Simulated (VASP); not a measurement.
# TiPbO3 (P4mm) in VASP: single point with r2SCAN

Aim: the single point of TiPbO3 with r2SCAN.

Everything below comes from runs of VASP 6.6.1. Logs are shortened: lines on timing, memory, paths and dates and some standing lists are left out, and cuts for length are marked.

### Step 1. The cell of the first run

The structure is tetragonal, space group P4mm (No. 99). The conventional cell has a = 3.899 Å, b = 3.899 Å, c = 4.150 Å, α = 90.00°, β = 90.00°, γ = 90.00°. Within 2.4 Å of Ti (site symmetry 4mm) lie 6 O at 1.76 to 2.39 Å. Within 3.4 Å of Pb (site symmetry 4mm) lie 12 O at 2.52 to 3.21 Å and 4 Ti at 3.36 Å. O (site symmetry 4mm) has 2 Ti at 1.76 to 2.39 Å within 2.4 Å. O (site symmetry 2mm) has 2 Ti at 1.98 Å and 2 Pb at 2.52 Å within 2.6 Å.

### Step 2. Single point, r2SCAN

POSCAR

```
TiPbO3
1.0
    3.8992000000      0.0000000000      0.0000000000
    0.0000000000      3.8992000000      0.0000000000
    0.0000000000      0.0000000000      4.1499000000
Ti Pb O
1 1 3
Direct
    0.5000000000      0.5000000000      0.5382000000
    0.0000000000      0.0000000000      0.0000000000
    0.5000000000      0.5000000000      0.1130000000
    0.5000000000      0.0000000000      0.6150000000
    0.0000000000      0.5000000000      0.6150000000
```

INCAR.step1

```
SYSTEM = TiPbO3
ALGO     = Normal         ! electronic algorithm
EDIFF    = 1E-5           ! SCF threshold, eV
ENCUT    = 660            ! plane-wave cutoff, eV
GGA      = PE             ! functional
GGA_COMPAT= .False.      
ISMEAR   = 0              ! smearing method
LASPH    = .True.         ! aspherical terms in the spheres
LCHARG   = .False.        ! write CHGCAR
LREAL    = .False.        ! projectors in reciprocal space
LUSENCCL = .False.      
LWAVE    = .True.         ! write WAVECAR
NBANDS   = 30             ! bands
NELM     = 120            ! most SCF steps
PREC     = Accurate       ! precision mode
SIGMA    = 0.01           ! smearing width, eV
```

INCAR.step2

```
SYSTEM = TiPbO3
ALGO     = Normal         ! electronic algorithm
EDIFF    = 1E-6           ! SCF threshold, eV
ENCUT    = 660            ! plane-wave cutoff, eV
GGA_COMPAT= .False.      
ISIF     = 2              ! what is computed and relaxed
ISMEAR   = 0              ! smearing method
ISTART   = 1            
LASPH    = .True.         ! aspherical terms in the spheres
LCHARG   = .True.         ! write CHGCAR
LELF     = .True.         ! ELF
LMIXTAU  = .True.       
LREAL    = .False.        ! projectors in reciprocal space
LUSENCCL = .False.      
LVHAR    = .True.       
LWAVE    = .False.        ! write WAVECAR
METAGGA  = R2SCAN         ! meta-GGA
NBANDS   = 30             ! bands
NELM     = 120            ! most SCF steps
PREC     = Accurate       ! precision mode
SIGMA    = 0.01           ! smearing width, eV
```

KPOINTS

```
k-points
0
Gamma
  4 4 4
  0 0 0
```

Potentials or basis: VASP PAW PBE potentials, release 64 (Ti_sv, Pb_d, O).

Launch:

```
$ cat potpaw_PBE.64/Ti_sv/POTCAR potpaw_PBE.64/Pb_d/POTCAR potpaw_PBE.64/O/POTCAR > POTCAR
$ cp INCAR.step1 INCAR
$ mpirun -np 1 vasp_std > vasp.out
$ cp INCAR.step2 INCAR
$ mpirun -np 1 vasp_std > vasp.out
```

OUTCAR:

```text
SYSTEM = TiPbO3
   EDIFF = 1E-6
   ENCUT = 660
   ISIF = 2
   ISMEAR = 0
   ISTART = 1
   LASPH = .True.
   LREAL = .False.
   METAGGA = R2SCAN
   NELM = 120
   PREC = Accurate

 ion  position               nearest neighbor table
   1  0.500  0.500  0.538-   3 1.76   4 1.98   5 1.98   4 1.98   5 1.98   3 2.39   2 3.36   2 3.36
                             2 3.36   2 3.36
   2  0.000  0.000  0.000-   4 2.52   5 2.52   5 2.52   4 2.52   3 2.80   3 2.80   3 2.80   3 2.80
                             1 3.36   1 3.36   1 3.36   1 3.36
   3  0.500  0.500  0.113-   1 1.76   1 2.39   2 2.80   2 2.80   2 2.80   2 2.80
   4  0.500  0.000  0.615-   1 1.98   1 1.98   2 2.52   2 2.52
   5  0.000  0.500  0.615-   1 1.98   1 1.98   2 2.52   2 2.52

  LATTYP: Found a simple tetragonal cell.
 ALAT       =     3.8992000000
 C/A-ratio  =     1.0642952400

  Lattice vectors:

 A1 = (   3.8992000000,   0.0000000000,   0.0000000000)
 A2 = (   0.0000000000,   3.8992000000,   0.0000000000)
 A3 = (   0.0000000000,   0.0000000000,   4.1499000000)

Analysis of symmetry for initial positions (statically):
=====================================================================
 Subroutine PRICEL returns:
 Original cell was already a primitive cell.

 Routine SETGRP: Setting up the symmetry group for a
 simple tetragonal supercell.

 Subroutine GETGRP returns: Found  8 space group operations
 (whereof  8 operations were pure point group operations)
 out of a pool of 16 trial point group operations.

The static configuration has the point symmetry C_4v.

Analysis of symmetry for dynamics (positions and initial velocities):
=====================================================================
 Subroutine PRICEL returns:
 Original cell was already a primitive cell.

 Routine SETGRP: Setting up the symmetry group for a
 simple tetragonal supercell.

 Subroutine GETGRP returns: Found  8 space group operations
 (whereof  8 operations were pure point group operations)
 out of a pool of 16 trial point group operations.

The dynamic configuration has the point symmetry C_4v.

 Subroutine INISYM returns: Found  8 space group operations
 (whereof  8 operations are pure point group operations),
 and found     1 'primitive' translations

----------------------------------------------------------------------------------------

                                     Primitive cell

  volume of cell :      63.0941

  direct lattice vectors                    reciprocal lattice vectors
     3.899200000  0.000000000  0.000000000     0.256462864  0.000000000  0.000000000
     0.000000000  3.899200000  0.000000000     0.000000000  0.256462864  0.000000000
     0.000000000  0.000000000  4.149900000     0.000000000  0.000000000  0.240969662

  length of vectors
     3.899200000  3.899200000  4.149900000     0.256462864  0.256462864  0.240969662

  position of ions in fractional coordinates (direct lattice)
     0.500000000  0.500000000  0.538200000
     0.000000000  0.000000000  0.000000000
     0.500000000  0.500000000  0.113000000
     0.500000000  0.000000000  0.615000000
     0.000000000  0.500000000  0.615000000

  ion indices of the primitive-cell ions
   primitive index   ion index
                 1           1
                 2           2
                 3           3
                 4           4
                 5           5

----------------------------------------------------------------------------------------

 KPOINTS: k-points

Automatic generation of k-mesh.
 Grid dimensions read from file:
 generate k-points for:    4    4    4

 Generating k-lattice:

  Cartesian coordinates                     Fractional coordinates (reciprocal lattice)
     0.064115716  0.000000000  0.000000000     0.250000000  0.000000000  0.000000000
     0.000000000  0.064115716  0.000000000     0.000000000  0.250000000  0.000000000
     0.000000000  0.000000000  0.060242415     0.000000000  0.000000000  0.250000000

  Length of vectors
     0.064115716  0.064115716  0.060242415

  Shift w.r.t. Gamma in fractional coordinates (k-lattice)
     0.000000000  0.000000000  0.000000000

 Subroutine IBZKPT returns following result:
 ===========================================

 Found     18 irreducible k-points:

 Following reciprocal coordinates:
            Coordinates               Weight
  0.000000  0.000000  0.000000      1.000000
  0.250000  0.000000  0.000000      4.000000
  0.500000  0.000000  0.000000      2.000000
  0.250000  0.250000  0.000000      4.000000
  0.500000  0.250000  0.000000      4.000000
  0.500000  0.500000  0.000000      1.000000
[... 10 lines left out ...]
  0.500000  0.250000  0.500000      4.000000
  0.500000  0.500000  0.500000      1.000000
   k-points           NKPTS =     18   k-points in BZ     NKDIM =     18   number of bands    NBANDS=     30
   number of dos      NEDOS =    301   number of ions     NIONS =      5
   total plane-waves  NPLWV =  46656
   dimension x,y,z NGX =    36 NGY =   36 NGZ =   36
   dimension x,y,z NGXF=    72 NGYF=   72 NGZF=   72
   ions per type =               1   1   3
   NGX,Y,Z   is equivalent  to a cutoff of  15.35, 15.35, 14.42 a.u.
   NGXF,Y,Z  is equivalent  to a cutoff of  30.70, 30.70, 28.84 a.u.
 SYSTEM =  TiPbO3
   PREC   = accura    normal or accurate (medium, high low for compatibility)
   ISTART =      1    job   : 0-new  1-cont  2-samecut
   ICHARG =      0    charge: 1-file 2-atom 10-const
   ISPIN  =      1    spin polarized calculation?
   LNONCOLLINEAR =      F non collinear calculations
   LSORBIT =      F    spin-orbit coupling
   LASPH  =      T    aspherical Exc in radial PAW
   ENCUT  =  660.0 eV  48.51 Ry    6.96 a.u.   8.17  8.17  8.69*2*pi/ulx,y,z
   NELM   =    120;   NELMIN=  2; NELMDL=  0     # of ELM steps
   EDIFF  = 0.1E-05   stopping-criterion for ELM
   LREAL  =      F    real-space projection
   EDIFFG = 0.1E-04   stopping-criterion for IOM
   NSW    =      0    number of steps for IOM
   IBRION =     -1    ionic relax: 0-MD 1-quasi-New 2-CG
   NFREE  =      0    steps in history (QN), initial steepest desc. (CG)
   ISIF   =      2    stress and relaxation
   ISYM   =      2    0-nonsym 1-usesym 2-fastsym
   POTIM  = 0.5000    time-step for ionic-motion
   TEBEG  =    0.0;   TEEND  =   0.0 temperature during run
   PSTRESS=    0.0 pullay stress
   NELECT =      44.0000    total number of electrons
   NUPDOWN=      -1.0000    fix difference up-down
   EMIN   =  10.00;   EMAX   =-10.00  energy-range for DOS
   EFERMI =   0.00;   METHOD = LEGACY
   ISMEAR =     0;   SIGMA  =   0.01  broadening in eV -4-tet -1-fermi 0-gaus
   EFERMI_NEDOS =   21; number of points for ismear=-14 and -15
   IALGO  =     38    algorithm
   IMIX   =      4    mixing-type and parameters
     AMIX     =   0.40;   BMIX     =  1.00
     AMIX_MAG =   1.60;   BMIX_MAG =  1.00
  volume/ion in A,a.u.               =      12.62        85.16
  Fermi-wavevector in a.u.,A,eV,Ry     =   1.451764  2.743437 28.675913  2.107620
  Thomas-Fermi vector in A             =   2.569224
   LORBIT       =      0    0 simple, 1 ext, 2 COOP (PROOUT), +10 PAW based schemes
   METAGGA = R2SCAN    functional components
   LHFCALC =     F    Hartree Fock is set to
   AEXX    =    0.0000 exact exchange contribution
   IVDW    =     0    specifies the selected vdW correction
   LEPSILON=     F    determine dielectric tensor
   LRPA    =     F    only Hartree local field effects (RPA)
 non-spin polarized calculation
 Gauss-broadening in eV      SIGMA  =   0.01
  energy-cutoff  :      660.00
  volume of cell :       63.09
 maximum number of plane-waves:      2480
 NGX is ok and might be reduce to    36
   NGX = 17   NGY = 17   NGZ = 17

 number of electron      44.0000011 magnetization

 Free energy of the ion-electron system (eV)
  ---------------------------------------------------
  ext. energy  EPLUGINS =         0.00000000
  ---------------------------------------------------
  free energy    TOTEN  =       -99.93401981 eV

  energy without entropy =      -99.93401981  energy(sigma->0) =      -99.93401981

 E-fermi :   5.9732     XC(G=0): -12.0286

 val. band max:        5.8797866157   @ k =   0.5000   0.0000   0.0000
 cond. band min:       7.9848845742   @ k =   0.0000   0.0000   0.5000
 fundamental gap:      2.1050979585
 Fermi energy:         5.9732034104

 k-point     1 :       0.0000    0.0000    0.0000
  band No.  band energies     occupation
      1     -53.1813      2.00000
      2     -28.5028      2.00000
      3     -28.3528      2.00000
      4     -28.3528      2.00000
      5     -13.2776      2.00000
      6     -12.2607      2.00000
[... 22 lines left out ...]
     29      14.1481      0.00000
     30      14.1481      0.00000

 k-point     2 :       0.2500    0.0000    0.0000
  band No.  band energies     occupation
      1     -53.1805      2.00000
      2     -28.5013      2.00000
      3     -28.3908      2.00000
      4     -28.3515      2.00000
      5     -13.0251      2.00000
      6     -12.2083      2.00000
[... 22 lines left out ...]
     29      12.9564      0.00000
     30      13.5867      0.00000

 k-point     3 :       0.5000    0.0000    0.0000
  band No.  band energies     occupation
      1     -53.1796      2.00000
      2     -28.4995      2.00000
      3     -28.4285      2.00000
      4     -28.3503      2.00000
      5     -12.7520      2.00000
      6     -12.1245      2.00000
[... 22 lines left out ...]
     29      12.7446      0.00000
     30      13.0516      0.00000

 k-point     4 :       0.2500    0.2500    0.0000
  band No.  band energies     occupation
      1     -53.1796      2.00000
      2     -28.4997      2.00000
      3     -28.3895      2.00000
      4     -28.3891      2.00000
      5     -12.7779      2.00000
      6     -12.1567      2.00000
[... 418 lines left out ...]
     29      12.9858      0.00000
     30      13.1073      0.00000

 k-point    17 :       0.5000    0.2500    0.5000
  band No.  band energies     occupation
      1     -53.1782      2.00000
      2     -28.5338      2.00000
      3     -28.4253      2.00000
      4     -28.3866      2.00000
      5     -12.4022      2.00000
      6     -12.0869      2.00000
[... 22 lines left out ...]
     29      12.8665      0.00000
     30      13.2116      0.00000

 k-point    18 :       0.5000    0.5000    0.5000
  band No.  band energies     occupation
      1     -53.1774      2.00000
      2     -28.5319      2.00000
      3     -28.4239      2.00000
      4     -28.4239      2.00000
      5     -12.1390      2.00000
      6     -12.1390      2.00000
[... 22 lines left out ...]
     29      13.2388      0.00000
     30      13.4450      0.00000

------------------------ aborting loop because EDIFF is reached ----------------------------------------

  FORCE on cell =-STRESS in cart. coord.  units (eV):
  Direction    XX          YY          ZZ          XY          YZ          ZX
  --------------------------------------------------------------------------------------
  -------------------------------------------------------------------------------------
  Total        0.3885643      0.3885643      1.0949606      0.0000000      0.0000000      0.0000000
  in kB        9.8669937      9.8669937     27.8048400      0.0000000      0.0000000      0.0000000
  external PRESSURE =      15.8462758 kB  Pullay stress =       0.0000000 kB

 VOLUME and BASIS-vectors are now :
 -----------------------------------------------------------------------------
  energy-cutoff  :      660.00
  volume of cell :       63.09
      direct lattice vectors                 reciprocal lattice vectors
     3.899200000  0.000000000  0.000000000     0.256462864  0.000000000  0.000000000
     0.000000000  3.899200000  0.000000000     0.000000000  0.256462864  0.000000000
     0.000000000  0.000000000  4.149900000     0.000000000  0.000000000  0.240969662

 POSITION                                       TOTAL-FORCE (eV/Angst)
 -----------------------------------------------------------------------------------
      1.94960      1.94960      2.23348         0.000000      0.000000      0.228355
      0.00000      0.00000      0.00000         0.000000     -0.000000     -0.016039
      1.94960      1.94960      0.46894         0.000000     -0.000000     -0.365281
      1.94960      0.00000      2.55219         0.000000     -0.000000      0.076483
      0.00000      1.94960      2.55219         0.000000     -0.000000      0.076483
 -----------------------------------------------------------------------------------
    total drift:                                0.000000      0.000000      0.004661

  FREE ENERGIE OF THE ION-ELECTRON SYSTEM (eV)
  ---------------------------------------------------
  free  energy   TOTEN  =       -99.9340198072 eV

  energy  without entropy=      -99.9340198072  energy(sigma->0) =      -99.93401981
```

Wall time 1.9 min (1 × NVIDIA H100 80GB with 1 thread of AMD EPYC 7R13 (Zen 3), shared host); peak memory 1.3 GiB.

Results:

| Item | Value |
| --- | --- |
| Free energy | -99.9340 eV |
| Pressure | 1.6 GPa |
| Largest force | 0.365 eV/Å |
| Band gap on the k mesh | 2.11 eV (least direct gap 2.52 eV) |

Forces on the atoms (eV/Å):
```
Ti   0.000  0.000  0.228
Pb   0.000  0.000 -0.016
O    0.000  0.000 -0.365
O    0.000  0.000  0.076
O    0.000  0.000  0.076
```

Caveat: the PAW data sets were made with another functional, which shifts forces and pressure a little; spin-orbit coupling is left out, which moves the levels of the heavy elements.
